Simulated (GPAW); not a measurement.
# SnS2 (Berndtite-2T) (P-3m1) in GPAW: notebook

Runs on SnS2 (Berndtite-2T). Level: PBE. Tasks: dielectric tensor, equation of state.

Everything below comes from runs of GPAW 26.7.0. Logs are shortened: lines on timing, memory, paths and dates and some standing lists are left out, and cuts for length are marked. The log counts tension as positive stress, the text compression.

## (1) The crystal as given

Symmetry: P-3m1, No. 164, trigonal system. The conventional cell has a = 3.639 Å, b = 3.639 Å, c = 5.868 Å, α = 90.00°, β = 90.00°, γ = 120.00°. Sn (site symmetry -3m) has 6 S at 2.56 Å as nearest neighbours. S (site symmetry 3m) has 3 Sn at 2.56 Å as nearest neighbours.

## (2) Dielectric tensor, PBE

The input, run.py:

```python
import numpy as np
from ase import Atoms
from ase.dft.bandgap import bandgap
from ase.io import write
from gpaw import GPAW, PW
from gpaw.response.df import DielectricFunction

atoms = Atoms(['Sn', 'S', 'S'],
              cell=[[3.639, 0.0, 0.0],
                    [-1.8195, 3.1514664444, 0.0],
                    [0.0, 0.0, 5.868]],
              scaled_positions=[[0.0, 0.0, 0.0],
                                [0.6666666667, 0.3333333333, 0.75],
                                [0.3333333333, 0.6666666667, 0.25]],
              pbc=True)

calc = GPAW(mode=PW(450),
            xc='PBE',
            kpts={'size': (7, 7, 4), 'gamma': True},
            occupations={'name': 'fermi-dirac', 'width': 0.001},
            nbands=24,
            convergence={'density': 1e-06},
            maxiter=150,
            txt='gpaw.txt')
atoms.calc = calc
energy = atoms.get_potential_energy()
calc.write('gs.gpw')
write('result.traj', atoms)
print(f'Energy: {energy:.6f} eV')
print('Fermi level:', round(calc.get_fermi_level(), 4), 'eV')
print(f'Gap: {bandgap(calc)[0]:.4f} eV, direct: {bandgap(calc, direct=True)[0]:.4f} eV')

for size in [(15, 15, 8), (21, 21, 12)]:
    name = 'x'.join(str(n) for n in size)
    dense = calc.fixed_density(kpts={'size': size, 'gamma': True},
                               nbands=49, convergence={'bands': 43, 'eigenstates': 1e-7},
                               update_fermi_level=True, txt=f'dense-{name}.txt')
    dense.write(f'{name}.gpw', mode='all')
    df = DielectricFunction(f'{name}.gpw', frequencies=np.array([0.0]), hilbert=False, eta=0.001,
                            ecut=80, nbands=43, intraband=False, txt=f'df-{name}.txt')
    for xc in ['RPA', 'LR0.1', 'Bootstrap']:
        for direction in ['x', 'y', 'z', [0, 1, 1], [1, 0, 1], [1, 1, 0]]:
            e0, e = df.get_macroscopic_dielectric_constant(xc=xc, direction=direction)
            print(f'{name} {xc} {direction}: {e0:.4f} without, {e:.4f} with local fields')
```

Potentials or basis: GPAW PAW data sets (gpaw-data 1.2.1), pw.

Launch:

```sh
> OMP_NUM_THREADS=1 python run.py
```

gpaw.txt:

```text
__  _  _
 | _ |_)|_||  |
 |__||  | ||/\| - 26.7.0

Input parameters:
  mode=PW(ecut=450.00000000000006),
  convergence={'density': 1e-06},
  kpts=MonkhorstPack(size=(7, 7, 4), gamma=True),
  maxiter=150,
  nbands=24,
  occupations=Occupations(name='fermi-dirac', width=0.001),
  xc=XC(name='PBE')

Diagonalizing LCAO Hamiltonian
Converting LCAO to pw mode

            S

         S

       Sn

Atoms  # Å, Bohr magnetons
|   | symbol |         x |        y |        z |    initial magnetic moments |
|---|--------|-----------|----------|----------|-----------------------------|
| 0 |     Sn |  0.000000 | 0.000000 | 0.000000 | ( 0.0000,  0.0000,  0.0000) |
| 1 |      S |  1.819500 | 1.050489 | 4.401000 | ( 0.0000,  0.0000,  0.0000) |
| 2 |      S | -0.000000 | 2.100978 | 1.467000 | ( 0.0000,  0.0000,  0.0000) |

Unit cell  # Å
| periodic |         x |        y |        z |  lengths |     angles |
|----------|-----------|----------|----------|----------|------------|
|      yes |  3.639000 | 0.000000 | 0.000000 | 3.639000 |  90.000000 |
|      yes | -1.819500 | 3.151466 | 0.000000 | 3.639000 |  90.000000 |
|      yes |  0.000000 | 0.000000 | 5.868000 | 5.868000 | 120.000000 |

Number of symmetries: 12
Symmetry operations  # r_c * U_cc + t_c -> r_c
|    | kind |            matrix            |
|----|------|------------------------------|
|  0 |  σ   |  1, 1, 0,  0,-1, 0,  0, 0, 1 |
|  1 |  S6  |  1, 1, 0, -1, 0, 0,  0, 0,-1 |
|  2 |  E   |  1, 0, 0,  0, 1, 0,  0, 0, 1 |
|  3 |  C2  |  1, 0, 0, -1,-1, 0,  0, 0,-1 |
|  4 |  C2  |  0, 1, 0,  1, 0, 0,  0, 0,-1 |
|  5 |  C3  |  0, 1, 0, -1,-1, 0,  0, 0, 1 |
|  6 |  S6  |  0,-1, 0,  1, 1, 0,  0, 0,-1 |
|  7 |  σ   |  0,-1, 0, -1, 0, 0,  0, 0, 1 |
|  8 |  σ   | -1, 0, 0,  1, 1, 0,  0, 0, 1 |
|  9 |  i   | -1, 0, 0,  0,-1, 0,  0, 0,-1 |
| 10 |  C3  | -1,-1, 0,  1, 0, 0,  0, 0, 1 |
| 11 |  C2  | -1,-1, 0,  0, 1, 0,  0, 0,-1 |

BZ-sampling:
  Number of BZ points: 196
  Number of IBZ points: 28

  Monkhorst-Pack size: [7, 7, 4]
  Monkhorst-Pack shift: [0.0, 0.0, 0.125]

K-points  # in reciprocal-cell coordinates
|     |                                coordinates |     weight |
|-----|--------------------------------------------|------------|
|   0 | (  0.00000000,   0.00000000,   0.00000000) | 0.00510204 |
|   1 | (  0.00000000,   0.00000000,   0.25000000) | 0.01020408 |
|   2 | (  0.00000000,   0.00000000,   0.50000000) | 0.00510204 |
|   3 | (  0.14285714,   0.00000000,  -0.25000000) | 0.03061224 |
|   4 | (  0.14285714,   0.00000000,   0.00000000) | 0.03061224 |
|   5 | (  0.14285714,   0.00000000,   0.25000000) | 0.03061224 |
|   6 | (  0.14285714,   0.00000000,   0.50000000) | 0.03061224 |
|   7 | (  0.28571429,  -0.14285714,   0.00000000) | 0.03061224 |
|   8 | (  0.28571429,  -0.14285714,   0.25000000) | 0.06122449 |
|   9 | (  0.28571429,  -0.14285714,   0.50000000) | 0.03061224 |
| ... |                                            |            |
|  27 | (  0.42857143,   0.42857143,   0.50000000) | 0.03061224 |

Plane wave coefficients: 1472
Cutoff: 450.00000000000006 eV

Spin-components: 1 (collinear spins)
Bands:           24
Projectors:      16
Spin-degeneracy: 2
Datatype:        complex128

Parallelization:
  kpt:    1
  domain: 1
  band:   1

Density:
  Valence electrons: 26.0
  Components: 1
  Grid points: [18 18 30]
  Charge: 0.0  # |e|

Potential:
  Grid points: [18 18 30]

species:
  Sn:
    name:    Tin
    Z:       50.0
    valence: 14
    core:    36
    charge:  0.0  # [|e|]
    compensation charges:
      type: gauss
      rc: 0.38  # [Å]
      lmax: 2
    cutoffs:
      filter: 2.23  # [Å]
      core: 2.35  # [Å]
    projectors
    | kind |    occ | energy [eV] | rcut [Å] |
    |------|--------|-------------|----------|
    |   5s |  2.000 |     -10.538 |    1.201 |
    |   5p |  2.000 |      -3.696 |    1.270 |
    |   4d | 10.000 |     -25.845 |    1.185 |
    |    s |        |      16.674 |    1.201 |
    |    p |        |      23.515 |    1.270 |
    |    d |        |       1.367 |    1.185 |

    Using partial waves for Sn as LCAO basis

  S:
    name:    Sulfur
    Z:       16.0
    valence: 6
    core:    10
    charge:  0.0  # [|e|]
    compensation charges:
      type: gauss
      rc: 0.24  # [Å]
      lmax: 2
    cutoffs:
      filter: 1.77  # [Å]
      core: 1.66  # [Å]
    projectors
    | kind |    occ | energy [eV] | rcut [Å] |
    |------|--------|-------------|----------|
    |   3s |  2.000 |     -17.254 |    0.974 |
    |   3p |  4.000 |      -7.008 |    0.979 |
    |    s |        |       9.957 |    0.974 |
    |    p |        |      20.203 |    0.979 |
    |    d |        |       0.000 |    0.900 |

    Using partial waves for S as LCAO basis

Reference energy: -189725.933102  # eV

eigensolver:
  PPCG
  Converge bands: occupied
  niter=2

density mixing:
  MSR1-Mixer
  Pratt-step length: 0.05
  Maximum mixing coefficient: 0.75
  Old densities: 10
  SVD Regularization: 0.005
  Good broyden scale: 1.0
  Trust region scale: 1.0
  Backstep threshold: 4.0
  History deletion threshold: 6.0
  Fourier metric: weight=20.0, sigma=0.015

occupation numbers:
  Fermi-Dirac:
    width: 0.0010  # eV

poisson solver:
  ecut: 3600.0000000000005  # eV

xc functional:
  name: PBE with 2 nearest neighbor stencil

convergence criteria:
- Maximum integral of absolute [dens]ity change: 1e-06 electrons / valence electron
- Maximum [total energy] change in last 3 cyles: 0.0005 eV / valence electron
- Maximum integral of absolute [eigenst]ate change: 4e-08 eV^2 / valence electron
maximum number of iterations: 150

SCF iterations
|iter     | |      energy | eigst |  dens |
|---------|-|-------------|-------|-------|
|iter:   1| |  -13.738800 | +0.07 |       |
|iter:   2| |  -13.645738 | -1.84 | -1.14 |
|iter:   3| |  -13.316900 | -1.64 | -1.18 |
|iter:   4| |  -13.288757 | -2.47 | -1.64 |
|iter:   5| |  -13.288388 | -3.98 | -2.04 |
|iter:   6| |  -13.288222c| -4.08 | -2.34 |
|iter:   7| |  -13.288230c| -5.74 | -3.36 |
|iter:   8| |  -13.288232c| -6.89 | -3.90 |
|iter:   9| |  -13.288232c| -7.94c| -4.51 |
|iter:  10| |  -13.288232c| -8.53c| -5.38 |
|iter:  11| |  -13.288232c| -9.21c| -5.97 |
|iter:  12| |  -13.288232c| -9.62c| -6.47c|

Converged in 12 steps
Energy contributions relative to reference atoms: (reference = -189725.933102)

Energy contributions:
  Kinetic:          24.632327
  Coulomb:         -22.167449
  Zero:              0.044031
  External:          0.000000
  Xc:              -15.797142
  Entropy:          -0.000000
  Spinorbit:         0.000000
  ----------------------------
  Free energy:     -13.288232
  Extrapolated:    -13.288232

dipole moment: (-6.043722, -10.468033, -19.491376)  # |e|*Ang

Fermi level: 5.506
Eigenvalues  # (at kpt = [0.000, 0.000, 0.000])
| band index |      eig [eV] | occ [0-2] |
|------------|---------------|-----------|
|          0 |       -16.170 |     2.000 |
|        ... |               |           |
|          5 |        -9.091 |     2.000 |
|          6 |        -7.005 |     2.000 |
|          7 |        -0.871 |     2.000 |
|          8 |         4.124 |     2.000 |
|          9 |         4.124 |     2.000 |
|         10 |         4.408 |     2.000 |
[... 8 lines left out ...]
|         19 |        14.254 |     0.000 |
|         20 |        15.476 |     0.000 |
|        ... |               |           |
|         23 |        16.432 |     0.000 |

Gap: 1.468 eV
Transition (v -> c):
  (s=0, k=0, n=12, [0.00, 0.00, 0.00]) -> (s=0, k=18, n=13, [0.43, 0.00, -0.25])
Direct/indirect transitions are different
Direct gap: 1.938 eV
Transition at: (s=0, k=18, n=12, [0.43, 0.00, -0.25])
# Writing to gs.gpw (mode='')
```

Run time: 16 min. Hardware: 1 thread of AMD EPYC 7R13 (Zen 3), shared host; peak memory 1.4 GiB.

What came out:

| Property | Result |
| --- | --- |
| Free energy | -13.2882 eV |
| Band gap on the k mesh | 1.47 eV, indirect (least direct gap 1.94 eV) |
| Electronic dielectric tensor (diagonal) | 7.83, 7.83, 5.77 |

Electronic dielectric tensor:
```
7.83 0.00 0.00
0.00 7.83 0.00
0.00 0.00 5.77
```

Caveat: the long-wavelength limit can be off by a per cent or two; spin-orbit coupling is left out, which moves the levels of the heavy elements; an odd mesh through Γ misses points on the zone boundary, where band edges often lie; this functional lacks dispersion, which binds the layers, so the pressure and a relaxed spacing across them are unreliable.

## (3) Equation of state, PBE

The input, run.py:

```python
from ase.eos import EquationOfState
from ase.io import Trajectory, read
from ase.units import GPa
from gpaw import GPAW

atoms = read('SnS2.cif')

traj = Trajectory('eos.traj', 'w')
volumes, energies = [], []
for x in [0.94, 0.96, 0.98, 1.0, 1.02, 1.04, 1.06]:
    a = atoms.copy()
    a.set_cell(atoms.cell * x**(1 / 3), scale_atoms=True)
    calc = GPAW(mode='lcao',
                h=0.18,
                basis='sz(dzp)',
                xc='PBE',
                kpts={'size': (6, 6, 3), 'gamma': True},
                occupations={'name': 'fermi-dirac', 'width': 0.05},
                convergence={'density': 1e-05, 'energy': 1e-05},
                maxiter=150,
                txt=f'eos-{x:.2f}.txt')
    a.calc = calc
    energies.append(a.get_potential_energy(force_consistent=True))
    volumes.append(a.get_volume())
    calc.write(f'eos-{x:.2f}.gpw')
    traj.write(a)
    print(f'{x:.2f} {volumes[-1]:10.4f} A^3 {energies[-1]:14.6f} eV', flush=True)

v0, e0, B = EquationOfState(volumes, energies, eos='birchmurnaghan').fit()
print(f'V0 = {v0:.4f} A^3, E0 = {e0:.6f} eV, B0 = {B / GPa:.2f} GPa')
```

The input, SnS2.cif:

```cif
data_SnS2
_cell_length_a 3.63900000
_cell_length_b 3.63900000
_cell_length_c 5.86800000
_cell_angle_alpha 90.00000000
_cell_angle_beta 90.00000000
_cell_angle_gamma 120.00000000
_space_group_name_H-M_alt 'P-3m1'
_space_group_name_Hall '-P 3 2"'
_space_group_IT_number 164
loop_
_space_group_symop_operation_xyz
'x,y,z'
'-x,-y,-z'
'-y,x-y,z'
'y,-x+y,-z'
'-x+y,-x,z'
'x-y,x,-z'
'y,x,-z'
'-y,-x,z'
'x-y,-y,-z'
'-x+y,y,z'
'-x,-x+y,-z'
'x,x-y,z'
loop_
_atom_site_label
_atom_site_type_symbol
_atom_site_symmetry_multiplicity
_atom_site_Wyckoff_symbol
_atom_site_fract_x
_atom_site_fract_y
_atom_site_fract_z
_atom_site_occupancy
Sn1 Sn 1 a 0.0000000000 0.0000000000 0.0000000000 1
S1 S 2 d 0.6666666667 0.3333333333 0.7500000000 1
```

Potentials or basis: GPAW PAW data sets (gpaw-data 1.2.1), lcao:sz(dzp).

Launch:

```sh
> OMP_NUM_THREADS=1 python run.py
```

Output:

```text
__  _  _
 | _ |_)|_||  |
 |__||  | ||/\| - 26.7.0

Input parameters:
  mode=LCAO(),
  basis={'default': 'sz(dzp)'},
  convergence={'density': 1e-05, 'energy': 1e-05},
  h=0.18,
  kpts=MonkhorstPack(size=(6, 6, 3), gamma=True),
  maxiter=150,
  occupations=Occupations(name='fermi-dirac', width=0.05),
  xc=XC(name='PBE')

            S

         S

       Sn

Atoms  # Å, Bohr magnetons
|   | symbol |         x |        y |        z |    initial magnetic moments |
|---|--------|-----------|----------|----------|-----------------------------|
| 0 |     Sn |  0.000000 | 0.000000 | 0.000000 | ( 0.0000,  0.0000,  0.0000) |
| 1 |      S |  1.782357 | 1.029044 | 4.311158 | ( 0.0000,  0.0000,  0.0000) |
| 2 |      S | -0.000000 | 2.058089 | 1.437053 | ( 0.0000,  0.0000,  0.0000) |

Unit cell  # Å
| periodic |         x |        y |        z |  lengths |     angles |
|----------|-----------|----------|----------|----------|------------|
|      yes |  3.564714 | 0.000000 | 0.000000 | 3.564714 |  90.000000 |
|      yes | -1.782357 | 3.087133 | 0.000000 | 3.564714 |  90.000000 |
|      yes |  0.000000 | 0.000000 | 5.748211 | 5.748211 | 120.000000 |

Number of symmetries: 12
Symmetry operations  # r_c * U_cc + t_c -> r_c
|    | kind |            matrix            |
|----|------|------------------------------|
|  0 |  σ   |  1, 1, 0,  0,-1, 0,  0, 0, 1 |
|  1 |  S6  |  1, 1, 0, -1, 0, 0,  0, 0,-1 |
|  2 |  E   |  1, 0, 0,  0, 1, 0,  0, 0, 1 |
|  3 |  C2  |  1, 0, 0, -1,-1, 0,  0, 0,-1 |
|  4 |  C2  |  0, 1, 0,  1, 0, 0,  0, 0,-1 |
|  5 |  C3  |  0, 1, 0, -1,-1, 0,  0, 0, 1 |
|  6 |  S6  |  0,-1, 0,  1, 1, 0,  0, 0,-1 |
|  7 |  σ   |  0,-1, 0, -1, 0, 0,  0, 0, 1 |
|  8 |  σ   | -1, 0, 0,  1, 1, 0,  0, 0, 1 |
|  9 |  i   | -1, 0, 0,  0,-1, 0,  0, 0,-1 |
| 10 |  C3  | -1,-1, 0,  1, 0, 0,  0, 0, 1 |
| 11 |  C2  | -1,-1, 0,  0, 1, 0,  0, 0,-1 |

BZ-sampling:
  Number of BZ points: 108
  Number of IBZ points: 17

  Monkhorst-Pack size: [6, 6, 3]
  Monkhorst-Pack shift: [0.08333333333333333, 0.08333333333333333, 0.0]

K-points  # in reciprocal-cell coordinates
|     |                                coordinates |     weight |
|-----|--------------------------------------------|------------|
|   0 | (  0.00000000,   0.00000000,   0.00000000) | 0.00925926 |
|   1 | (  0.00000000,   0.00000000,   0.33333333) | 0.01851852 |
|   2 | (  0.16666667,   0.00000000,  -0.33333333) | 0.05555556 |
|   3 | (  0.16666667,   0.00000000,   0.00000000) | 0.05555556 |
|   4 | (  0.16666667,   0.00000000,   0.33333333) | 0.05555556 |
[... 244 lines left out ...]
    compensation charges:
      type: gauss
      rc: 0.24  # [Å]
      lmax: 2
    cutoffs:
      filter: 1.77  # [Å]
      core: 1.66  # [Å]
    projectors
    | kind |    occ | energy [eV] | rcut [Å] |
    |------|--------|-------------|----------|
    |   3s |  2.000 |     -17.254 |    0.974 |
    |   3p |  4.000 |      -7.008 |    0.979 |
    |    s |        |       9.957 |    0.974 |
    |    p |        |      20.203 |    0.979 |
    |    d |        |       0.000 |    0.900 |

    LCAO basis set for S:
      Name: sz(dzp)
      File: <dir>
      Number of radial functions: 2
      Number of spherical harmonics: 4
        l=0, rc=5.5156 Bohr: 3s-sz confined orbital
        l=1, rc=6.9375 Bohr: 3p-sz confined orbital
      Number of RI-basis functions 0

Reference energy: -189725.933102  # eV

eigensolver:
  <gpaw.new.lcao.eigensolver.LCAOEigensolver object>
density mixing:
  MSR1-Mixer
  Pratt-step length: 0.05
  Maximum mixing coefficient: 0.75
  Old densities: 10
  SVD Regularization: 0.005
  Good broyden scale: 1.0
  Trust region scale: 1.0
  Backstep threshold: 4.0
  History deletion threshold: 6.0
  Fourier metric: weight=20.0, sigma=0.015

occupation numbers:
  Fermi-Dirac:
    width: 0.0500  # eV

FastPoissonSolver using
    Stencil: 8*3+1=25 point O(h^6) finite-difference Laplacian
    FFT axes: [np.int64(0), np.int64(1), np.int64(2)]
    FST axes: []

xc functional:
  name: PBE with 2 nearest neighbor stencil
interpolation: tri-quintic # 5. degree polynomial

convergence criteria:
- Maximum integral of absolute [dens]ity change: 1e-05 electrons / valence electron
- Maximum [total energy] change in last 3 cyles: 1e-05 eV / valence electron
- Maximum integral of absolute [eigenst]ate change: 4e-08 eV^2 / valence electron
maximum number of iterations: 150

SCF iterations
|iter     | |      energy | eigst |  dens |
|---------|-|-------------|-------|-------|
|iter:   1| |  -10.337191 |      c|       |
|iter:   2| |  -10.091964 |      c| -1.15 |
|iter:   3| |   -9.142054 |      c| -1.20 |
|iter:   4| |   -9.128179 |      c| -2.04 |
|iter:   5| |   -9.125351 |      c| -2.40 |
|iter:   6| |   -9.125320 |      c| -3.40 |
|iter:   7| |   -9.125319c|      c| -4.00 |
|iter:   8| |   -9.125319c|      c| -5.00c|

Converged in 8 steps
Energy contributions relative to reference atoms: (reference = -189725.933102)

Energy contributions:
  Kinetic:         102.163036
  Coulomb:         -90.104465
  Zero:              0.208999
  External:          0.000000
  Xc:              -21.392888
  Entropy:          -0.000000
  Spinorbit:         0.000000
  ----------------------------
  Free energy:      -9.125319
  Extrapolated:     -9.125319

dipole moment: (-5.886794, -10.196226, -18.985275)  # |e|*Ang

Fermi level: 6.988
Eigenvalues  # (at kpt = [0.000, 0.000, 0.000])
| band index |      eig [eV] | occ [0-2] |
|------------|---------------|-----------|
|          0 |       -15.695 |     2.000 |
|        ... |               |           |
|          5 |        -9.436 |     2.000 |
|          6 |        -6.748 |     2.000 |
|          7 |         0.410 |     2.000 |
|          8 |         4.858 |     2.000 |
|          9 |         4.858 |     2.000 |
|         10 |         5.383 |     2.000 |
|         11 |         5.384 |     2.000 |
|         12 |         6.270 |     2.000 |
|         13 |         7.698 |     0.000 |
|         14 |        10.059 |     0.000 |
|         15 |        11.550 |     0.000 |
|         16 |        11.551 |     0.000 |

Gap: 1.429 eV
Transition (v -> c):
  (s=0, k=0, n=12, [0.00, 0.00, 0.00]) -> (s=0, k=0, n=13, [0.00, 0.00, 0.00])
No difference between direct/indirect transitions
# Writing to eos-0.94.gpw (mode='')
```

It took 31 s on 1 thread of AMD EPYC 9R14 (Zen 4), shared host; peak memory 0.23 GiB.

The run converged, but some of its settings lie outside the range that counts as converged, so its numbers aren't taken as properties of the crystal.

Results:

```yaml
Equilibrium_volume: "26.13 Å³/atom (rough: see the caveat)"
Bulk_modulus_at_fixed_shape_and_positions: 70 GPa (rough)
```

Caveat: the minimum lies near or beyond the end of the volumes run; the cell was scaled at fixed shape and fractional positions, which overstates the stiffness of a crystal with free parameters, most of all of layers and chains; this functional lacks dispersion, which binds the layers, so the pressure and a relaxed spacing across them are unreliable; the basis of atomic orbitals isn't converged, which shifts pressures, moduli and gaps.
